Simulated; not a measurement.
Input of a run:

input.yaml

```yaml
crystal:
  lattice:
    - [0.0, 2.8084536552, 2.8084536552]
    - [2.8084536552, 0.0, 2.8084536552]
    - [2.8084536552, 2.8084536552, 0.0]
  atoms:
    - { symbol: Se, position: [0.477964, 0.529158, 0.485166], spin: 1.0 }
    - { symbol: Ge, position: [0.022434, 0.017932, -0.037084] }
kpoints:
  mp_grid: { grid: [6, 6, 6] }
scf:
  occupations: { method: fermi_dirac, width: 0.1 }
hamiltonian:
  xc: rpbe
  dispersion: d3bj
  pseudopotentials: { kind: all_electron, datasets: crystal }
magnetization:
  spin_polarized: true
  initial_magnetization: 1.0
  spin_locking: { lock_magnetization: hard }
output:
  forces: true
  stress: true
relax:
  f_tol: 0.005
  max_steps: 60
```

Potentials or basis: all-electron PAW datasets made for the crystal.

Command:

```sh
$ dft run input.yaml --threads 1 --pin off --max-ram 2560MiB --backend cpu --events-out ev --progress --plain --runs-dir out
```

(1) Estimate the energy gained by relaxing.

Results:

(1) 11.3 meV/atom.

Caveat: the total moment is fixed, so each spin has its own Fermi level.

Time and hardware: the RPBE+D3(BJ) relaxation behind this (2 atoms in its input) took 93 s on one thread of Intel Xeon 6975P-C (Granite Rapids), with a peak memory of 0.87 GiB. The host was shared, and the program was a development build.
